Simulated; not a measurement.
LaBi2O4Cl (P4/mmm) from a database structure at its r2SCAN+rVV10 geometry, run in a plane-wave code at 2 levels of theory. Calculated for a static, non-magnetic cell.

The PBE+SOC input:
```yaml
crystal:
  lattice:
    - [3.9392579687, 0.0, 0.0]
    - [0.0, 3.9392579687, 0.0]
    - [0.0, 0.0, 9.0468351932]
  atoms:
    - { symbol: La, position: [0.0, 0.0, 0.0] }
    - { symbol: Bi, position: [0.5, 0.5, 0.2859058303] }
    - { symbol: Bi, position: [0.5, 0.5, 0.7140941697] }
    - { symbol: Cl, position: [0.0, 0.0, 0.5] }
    - { symbol: O, position: [0.0, 0.5, 0.1677881119] }
    - { symbol: O, position: [0.0, 0.5, 0.8322118881] }
    - { symbol: O, position: [0.5, 0.0, 0.1677881119] }
    - { symbol: O, position: [0.5, 0.0, 0.8322118881] }
kpoints:
  mp_grid: { grid: [6, 6, 4] }
  band_path:
    path:
      - [0.0, 0.0, 0.0]
      - [0.0, 0.5, 0.0]
      - [0.5, 0.5, 0.0]
      - [0.0, 0.0, 0.5]
      - [0.0, 0.5, 0.5]
      - [0.5, 0.5, 0.5]
    npoints: 1
hamiltonian:
  xc: pbe
scf:
  occupations: { method: fermi_dirac, width: 0.02 }
  n_extra_bands: 12
magnetization:
  noncollinear: true
  spin_orbit: true
output:
  forces: true
  stress: true
  eigenvalues: true
  write_density: true
  write_potential: true
  elf: true
  volumetric_format: npy
```

Main results, then, where recorded, the levels near the gap in eV from the Fermi energy (columns number the bands from 0), one row a point of the path (Γ, X, M, Z, R, A):
```
Crystal: 8 atoms, lattice volume = 140.387 Å³
Symmetry: 16 space group operations + 16 with time reversal
Magnetic group: BNS 123.340 (UNI 1000)
```
```
Basis set: ecut = 420 eV, 2767 PW (Γ)
Bands: 84, of which v1, the nominal top of the filled ones, is band 72 counted from 1 (71 counted from 0)
k-points: 30 of 144
Free energy (F): -34486.560826 eV
Fermi energy:    9.166198 eV
--- Forces (eV/Å), atoms counted from 1 ---
  atom   1  La      0.00000      0.00000      0.00000
  atom   2  Bi      0.00000      0.00000      0.55733
  atom   3  Bi      0.00000      0.00000    -0.55733
  atom   4  Cl      0.00000      0.00000      0.00000
  atom   5  O       0.00000      0.00000    -0.25050
  atom   6  O       0.00000      0.00000      0.25050
  atom   7  O       0.00000      0.00000    -0.25050
  atom   8  O       0.00000      0.00000      0.25050
--- Stress (GPa, compression-positive) ---
        4.475975       0.000000       0.000000
        0.000000       4.475975       0.000000
        0.000000       0.000000       3.796720
  P = ⅓ Tr σ = 4.2496 GPa (42.496 kbar)
```
```tsv
band_64	band_65	band_66	band_67	band_68	band_69	band_70	band_71	band_72	band_73	band_74	band_75	band_76	band_77
-1.625	-1.625	-1.128	-1.128	-1.016	-1.016	-0.963	-0.963	0.552	0.552	2.760	2.760	4.684	4.684
-1.416	-1.416	-1.182	-1.182	-0.862	-0.862	-0.741	-0.741	2.592	2.592	3.499	3.499	4.409	4.409
-1.309	-1.309	-1.231	-1.231	-1.036	-1.036	-0.842	-0.842	2.732	2.732	3.665	3.665	3.904	3.904
-1.608	-1.608	-1.229	-1.229	-1.094	-1.094	-1.034	-1.034	0.877	0.877	2.407	2.407	4.668	4.668
-1.521	-1.521	-1.201	-1.201	-0.994	-0.994	-0.568	-0.568	3.082	3.082	3.403	3.403	4.225	4.225
-1.308	-1.308	-1.232	-1.232	-1.035	-1.035	-0.842	-0.842	3.073	3.073	3.572	3.572	4.209	4.209
```

With PBE+SOC the valence top lies at R and the conduction bottom at Γ, 1.12 eV higher; the smallest vertical gap, at Γ, is 1.51 eV.

Hartree-Fock. Against the first input these blocks differ (the band path and keys that only write files left aside):
```yaml
kpoints:
  mp_grid: { grid: [4, 4, 2] }
hamiltonian:
  xc: hf
scf:
  occupations: { method: fixed }
  n_extra_bands: 6
```
(magnetization left out)

```
Basis set: ecut = 420 eV, 2767 PW (Γ)
Bands: 42, of which v1, the nominal top of the filled ones, is band 36 counted from 1 (35 counted from 0)
k-points: 12 of 32
hybrid outer 1: dexx = +2.627e0 eV, tail = 2.24e-2 eV
hybrid outer 2: dexx = +4.141e-3 eV, tail = 1.28e-4 eV, Δε = 4.88e-2 eV, ΔF = 2.31e-1 eV/Å
hybrid outer 3: dexx = +1.796e-5 eV, tail = 8.22e-7 eV, Δε = 4.62e-3 eV, ΔF = 1.13e-2 eV/Å
hybrid outer 4: dexx = +3.766e-7 eV, tail = 1.23e-8 eV, Δε = 9.31e-4 eV, ΔF = 1.39e-3 eV/Å
Free energy (F): -34008.261932 eV
Fermi energy:    5.440876 eV
--- Forces (eV/Å), atoms counted from 1 ---
  atom   1  La      0.00000      0.00000      0.00000
  atom   2  Bi      0.00000      0.00000    -1.10232
  atom   3  Bi      0.00000      0.00000      1.10232
  atom   4  Cl      0.00000      0.00000      0.00000
  atom   5  O       0.00000      0.00000      0.61435
  atom   6  O       0.00000      0.00000    -0.61435
  atom   7  O       0.00000      0.00000      0.61435
  atom   8  O       0.00000      0.00000    -0.61435
--- Stress (GPa, compression-positive) ---
        2.134115       0.000000       0.000000
        0.000000       2.134115       0.000000
        0.000000       0.000000       4.232456
  P = ⅓ Tr σ = 2.8336 GPa (28.336 kbar)
```
```tsv
band_32	band_33	band_34	band_35	band_36	band_37	band_38
-2.351	-2.267	-2.267	-0.847	8.423	11.591	13.924
-2.331	-2.118	-0.538	-0.203	11.009	12.673	13.182
-2.231	-1.725	-1.608	-1.498	11.525	12.030	12.030
-2.288	-2.288	-1.699	-1.579	9.051	10.618	14.215
-2.620	-2.155	-0.827	0.000	11.626	13.067	13.100
-2.296	-2.231	-1.610	-1.496	12.066	12.066	12.388
```

With Hartree-Fock the valence top lies at R and the conduction bottom at Γ, 8.42 eV higher; the smallest vertical gap, at Γ, is 9.27 eV. With the atoms held, the mean pressure is +2.8 GPa (compression positive). (The program warns that its thresholds are loose for a hybrid's stress.)

The hybrids run on coarser meshes, which limits their stresses and small splittings of levels.

Totals of different functionals, or with and without spin-orbit coupling, can't be compared.

Only the levels marked +SOC include spin-orbit coupling.

The meshes of the hybrids are coarse, so their gaps aren't converged to the digits shown.

Time and hardware: 5 timed runs behind this (inputs of 8 atoms) took 3.3 to 48 s of wall time each (median 19 s), on 4 threads of Intel Xeon 6975P-C (Granite Rapids). Among them: PBE band structure, 3.3 s; r2SCAN+rVV10 relaxation, 30 s. Launch command: `dft run input.yaml --threads 4 --pin off --max-ram 7372MiB --backend cpu --events-out ev --progress --plain --runs-dir out`. This isn't a like-for-like benchmark. The hosts were shared, so the times are rough. The program was a development build.
